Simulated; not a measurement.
## LaBi: frozen-core PAW against all-electron methods

```
CELL_PARAMETERS angstrom
0.00000 3.28250 3.28250
3.28250 0.00000 3.28250
3.28250 3.28250 0.00000
ATOMIC_POSITIONS crystal
La 0.00000 0.00000 0.00000
Bi 0.50000 0.50000 0.50000
```

Atoms are numbered in the order listed.

The cell is COD entry 9008657, as deposited and not checked against the literature; nothing was relaxed. It differs from other determinations.

All numbers are computed: DFT, PBE, PAW with the program's default frozen-core files, fully relativistic files with spin-orbit coupling; DFT, PBE, all-electron LAPW, Dirac equation with spin-orbit coupling.

For PAW: a Γ-centred 10×10×10 k mesh, Fermi–Dirac smearing of 0.03 eV, cutoff 420 eV, no spin polarisation. LAPW targets a basis error of 0.25 meV/atom. The runs share mesh, smearing and spin set-up. Plane-wave (PAW) pressures include the program's estimate of the Pulay term.

Stress and pressure are positive in compression.

Levels count from the Fermi level.

PAW results:

```json
{"quantity": "pressure (GPa)", "PAW": "1.89"}
{"quantity": "highest filled level at X (eV)", "PAW": "-0.021"}
{"quantity": "lowest empty level at X (eV)", "PAW": "1.554"}
{"quantity": "highest filled level at Γ (eV)", "PAW": "-1.335"}
{"quantity": "lowest empty level at Γ (eV)", "PAW": "0.412"}
```

**Question.** What does full-potential LAPW give for the same quantities?

**Answer.** 
| quantity | LAPW |
| --- | --- |
| pressure (GPa) | 1.91 |
| highest filled level at X (eV) | -0.021 |
| lowest empty level at X (eV) | 1.569 |
| highest filled level at Γ (eV) | -1.336 |
| lowest empty level at Γ (eV) | 0.416 |

Cost: of two timed runs behind this (inputs of 2 atoms), the shorter took 46 s of wall time and the longer 4.1 min, on one thread of Arm Neoverse V1. Launch command: `dft run input.yaml --threads 1 --pin off --max-ram 2048MiB --backend cpu --events-out ev --progress --plain --runs-dir out`. The hosts were shared, and the program was a development build.
